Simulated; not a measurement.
A series in volume scale on PbS

Free energy against uniform scaling of the volume at fixed shape and fractions; periodic cell, basis, potentials, k mesh and filling as listed. The results are calculated, by an electronic-structure code.

The cell before it is scaled or strained (space group P-6m2, No. 187):
```
PbS
1.0
      4.0897     0.0000     0.0000
     -2.0448     3.5418     0.0000
      0.0000     0.0000     3.7882
Pb S
1 1
Direct
  0.00000 0.00000 0.00000
  0.66667 0.33333 0.50000
```

Settings of every row: functional PBEsol; dispersion none; potentials all-electron LAPW; k mesh 6x6x6; k shift 0x0x0; occupations cold; smearing width 0.01 eV; spin none.

Limits: coarse k mesh, up to 40 meV an atom off; no spin-orbit coupling, which can matter with elements this heavy; the cell comes from a prototype or a list of computed structures and needn't be the stable phase.

| row | volume scale | V (Å³/atom) | energy above lowest point (meV/atom) |
| --- | --- | --- | --- |
| 1 | 0.94 | 25.79 | 0 |
| 2 | 0.96 | 26.338 | 0.9 |
| 3 | 0.98 | 26.887 | 5.8 |
| 4 | 1 | 27.436 | 14.2 |
| 5 | 1.02 | 27.985 | ? |
| 6 | 1.04 | 28.533 | 40.1 |
| 7 | 1.06 | 29.082 | 56.9 |

Question: what energy above lowest point should row 5 give?

Worked fit of energy above lowest point. Take u = (V_r/V)^(2/3) − 1 with V_r = 27.162 Å³ an atom, which is twice the finite (Eulerian) strain; such expansions in the strain, on which the Birch-Murnaghan equation of state is built, carry the rest volume and the bulk modulus. The shown rows have u = 0.03516, 0.02075, 0.00681, -0.00667, -0.0323, -0.04451. Least squares give energy above lowest point = 9.59 − 626.3 × u + 9946 × u² + 3095 × u³ meV/atom; a parabola predicts inner rows, each left out in turn, worse (root mean square 0.058 against 0.018 meV/atom). All shown rows lie on it to the printed digit. Its lowest point lies at u = 0.0310, or V = 25.94 Å³ an atom, and the curvature there gives the bulk modulus at fixed shape and fractions, B = (4/9)(1 + u)² E″(u)/V = 59.7 GPa. Letting shape and atoms relax would as a rule lower it, by much in layered, chain or molecular crystals. The withheld row has u = -0.0197, so the fit gives 9.59 − 626.3 × (-0.0197) + 9946 × (-0.0197)² + 3095 × (-0.0197)³ = 25.8 meV/atom.

The calculation gave 25.8 meV/atom. The fit meets it to the printed digit.

Cost: 7 timed runs behind this (inputs of 2 atoms) took 13 to 16 s of wall time each (median 13 s), on one thread of Arm Neoverse V1. The hosts were shared, and the program was a development build.
